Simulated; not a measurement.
# TiSb (P6_3/mmc): electronic heat capacity and spin susceptibility from the density of states

Computed with DFT PBE, scalar-relativistic, plane waves, PAW.

Plane waves to 420 eV, a k mesh through Γ of 12×12×8 on the computed 4-atom cell and Gaussian smearing (0.10 eV); no spin polarisation.

Relaxed cell: P6_3/mmc, a = 4.055 Å, b = 4.055 Å, c = 6.236 Å, α = 90.00°, β = 90.00°, γ = 120.00°, 4 atoms in the primitive cell. Whether it is the stable form of this composition wasn't checked.

The density of states at the Fermi level is 3.823 states/eV in the cell of 4 atoms (2 formula units; both spins, tetrahedra on a 18×18×12 mesh).

**Question.** What Sommerfeld coefficient and Pauli susceptibility does this give?

**Answer.** Per formula unit N(E_F) = 1.912 states/eV. γ = (π²/3) k_B² N(E_F) N_A = 2.357 mJ/(mol K²) per state/eV, so γ = 4.5 mJ/(mol K²), a mole of formula units. χ_P = μ_B² N(E_F) N_A = 3.23×10⁻⁵ emu/mol per state/eV gives 6.2×10⁻⁵ emu/mol. This is the bare band result: a measured γ of the same phase is as a rule larger by a factor 1 + λ from phonons and spin fluctuations, the spin part of χ is larger by the Stoner factor, and a measured χ also holds orbital and core terms. N(E_F) at one energy is sensitive to the mesh where the density of states has sharp peaks.

Spin-orbit coupling is left out, which matters for the bands of heavy elements.

Cost: 1 run of about 0.73 core-minutes, on Intel Xeon 6975P-C (Granite Rapids) (shared hosts).